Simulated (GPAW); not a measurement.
Runs of GPAW 26.7.0 on Ti. Symmetry: P6_3/mmc, No. 194, hexagonal system. The conventional cell has a = 2.950 Å, b = 2.950 Å, c = 4.680 Å, α = 90.00°, β = 90.00°, γ = 120.00°. Ti (site symmetry -6m2) is surrounded by 12 Ti at 2.89 to 2.95 Å. 

```tsv
task	level	potentials or basis	cell	k mesh	smearing	optimizer	fmax	max steps	convergence	band path	gap on the mesh (eV)	pressure (GPa)	relaxed volume (Å³/atom)
single point	PBE	GPAW PAW data sets (gpaw-data 1.2.1), pw	as given	10 × 10 × 6	gaussian 0.1 eV	-	-	-	-	-	none	-2.0	-
relaxation of cell and atoms	PBE	GPAW PAW data sets (gpaw-data 1.2.1), pw	relaxed	10 × 10 × 6	fermi-dirac 0.05 eV	LBFGS	0.02 eV/Å	60	density=1e-05 forces=0.0001	-	none	0.0	17.31
single point	PBE	GPAW PAW data sets (gpaw-data 1.2.1), pw	as given	10 × 10 × 6	gaussian 0.019 eV	-	-	-	-	-	none	-2.0	-
relaxation of cell and atoms	RPBE+D3	the program's PAW data sets (release 1.2.1) made for this functional, pw	relaxed	7 × 7 × 4	fermi-dirac 0.05 eV	LBFGS	0.01 eV/Å	100	-	-	none	-0.1	(a)
single point	PBE	GPAW PAW data sets (gpaw-data 1.2.1), pw	as given	10 × 10 × 6	gaussian 0.013 eV	-	-	-	-	-	none	-2.0	-
single point	PBE	GPAW PAW data sets (gpaw-data 1.2.1), pw	as given	10 × 10 × 6	gaussian 0.016 eV	-	-	-	-	-	none	-2.0	-
band structure	LDA	PAW data sets generated in the run's folder for this functional, pw	as given	7 × 7 × 4	fermi-dirac 0.05 eV	-	-	-	-	GMKGALHA,LM,KH	-	-10.2	-
single point	PBE	GPAW PAW data sets (gpaw-data 1.2.1), pw	as given	10 × 10 × 6	gaussian 0.02 eV	-	-	-	-	-	none	-2.0	-
```

Alike in all rows: no spin polarisation; cutoff (eV) 600.

Q: Fill in the values left out.

A: (a) 16.72.

Caveats: the real-space grid changes only in steps as the cell moves (some runs); pairwise dispersion overbinds metals, which lowers pressure and volume (some runs).

A gap of «none» marks a metal or a gap under the smearing width.

Wall-clock times with 2 atoms in the input: PBE single point (5 runs), 40 to 41 s each; LDA band structure, 52 s; PBE cell relaxation, 71 s; RPBE+D3 cell relaxation, 83 s. They ran on one thread of Arm Neoverse V1 or Intel Xeon Platinum 8488C (Sapphire Rapids). Each time covers all that its run computed. The hosts were shared with other jobs.
